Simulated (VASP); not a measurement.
A run of VASP 6.6.1 is set up as follows.

The input INCAR:

```
SYSTEM = ZrH2
PREC = Accurate ; ENCUT = 600
EDIFF = 1E-7 ; ISMEAR = -1
SIGMA = 0.05 ; LREAL = .False.
LASPH = .True. ; NELM = 80
ALGO = Fast ; ISIF = 3
LWAVE = .False. ; LCHARG = .False.
GGA = PE ; IBRION = 2
NSW = 40 ; EDIFFG = -0.005
PSTRESS = 0
```

The input KPOINTS:

```
regular mesh
0
Gamma
  10 10 10
  0 0 0
```

The input POSCAR:

```
ZrH2
1.0
    0.0000000000      2.4092250000      2.4092250000
    2.4092250000      0.0000000000      2.4092250000
    2.4092250000      2.4092250000      0.0000000000
Zr H
1 2
Direct
    0.0000000000      0.0000000000      0.0000000000
    0.2500000000      0.2500000000      0.2500000000
    0.7500000000      0.7500000000      0.7500000000
```

Potentials or basis: VASP PAW PBE potentials, release 64 (Zr_sv, H).

The run is started by

```console
$ cat potpaw_PBE.64/Zr_sv/POTCAR potpaw_PBE.64/H/POTCAR > POTCAR
$ mpirun -np 1 vasp_std > vasp.out
```

**Question.** What does it give for the relaxed cell?

**Answer.** a = 3.400 Å, b = 3.400 Å, c = 3.400 Å, α = 60.00°, β = 60.00°, γ = 60.00°.

**Question.** Estimate the band gap on the k mesh.

**Answer.** None (metal or under the smearing width).

**Question.** Estimate the space group after relaxing (to 0.05 Å).

**Answer.** Fm-3m (No. 225).

The path:
| step | energy change (eV) | largest force (eV/Å) | pressure (GPa) | volume (Å³) |
| --- | --- | --- | --- | --- |
| 1 | 0.0000 | 0.0000 | -0.75 | 27.97 |
| 2 | -0.0004 | 0.0000 | 0.09 | 27.79 |

The PBE cell relaxation behind this (3 atoms in its input) took 1.9 min (wall time) on one MPI rank of Intel Xeon Platinum 8259CL (Skylake/Cascade Lake). The host was shared with other jobs.
